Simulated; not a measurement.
## PbSe: the change of energy above lowest point with volume scale

Free energy against uniform scaling of the volume at fixed shape and fractions; periodic cell, basis, potentials, k mesh and filling as listed. The results are calculated, by an electronic-structure code.

The cell before it is scaled or strained (space group Cmcm, No. 63):
```
PbSe
1.0
      2.1549    -6.1339     0.0000
      2.1549     6.1339     0.0000
      0.0000     0.0000     4.4505
Pb Se
2 2
Direct
  0.63176 0.36824 0.75000
  0.36824 0.63176 0.25000
  0.86129 0.13871 0.75000
  0.13871 0.86129 0.25000
```

Settings of every row: functional LDA; dispersion none; potentials PAW; wave cutoff 550 eV; density cutoff 2200 eV; k mesh 6x6x4; k shift 0x0x0; occupations fixed; smearing width 0 eV; spin none.

Limits: no spin-orbit coupling, which can matter with elements this heavy; the cell comes from a prototype or a list of computed structures and needn't be the stable phase.

| row | volume scale | V (Å³/atom) | energy above lowest point (meV/atom) |
| --- | --- | --- | --- |
| 1 | 0.88 | 25.884 | 16.9 |
| 2 | 0.92 | 27.06 | 0 |
| 3 | 0.96 | 28.237 | 2.5 |
| 4 | 1 | 29.413 | 20.4 |
| 5 | 1.04 | 30.59 | ? |
| 6 | 1.08 | 31.766 | 90.1 |
| 7 | 1.12 | 32.943 | 137.3 |

Question: what energy above lowest point should row 5 give?

Worked fit of energy above lowest point. Take u = (V_r/V)^(2/3) − 1 with V_r = 28.825 Å³ an atom, which is twice the finite (Eulerian) strain; such expansions in the strain, on which the Birch-Murnaghan equation of state is built, carry the rest volume and the bulk modulus. The shown rows have u = 0.07438, 0.04302, 0.01383, -0.01337, -0.06272, -0.08518. Least squares give energy above lowest point = 9.76 − 662.7 × u + 10014 × u² + 2515 × u³ meV/atom; a parabola predicts inner rows, each left out in turn, worse (root mean square 0.38 against 0.026 meV/atom). All shown rows lie on it to the printed digit. Its lowest point lies at u = 0.0327, or V = 27.47 Å³ an atom, and the curvature there gives the bulk modulus at fixed shape and fractions, B = (4/9)(1 + u)² E″(u)/V = 56.7 GPa. Letting shape and atoms relax would as a rule lower it, by much in layered, chain or molecular crystals. The withheld row has u = -0.03885, so the fit gives 9.76 − 662.7 × (-0.03885) + 10014 × (-0.03885)² + 2515 × (-0.03885)³ = 50.5 meV/atom.

The calculation gave 50.5 meV/atom. The fit meets it to the printed digit.

Cost: 7 timed runs behind this (inputs of 4 atoms) took 7 to 9.6 s of wall time each (median 8.2 s), on one thread of Arm Neoverse V1. The hosts were shared, and the program was a development build.
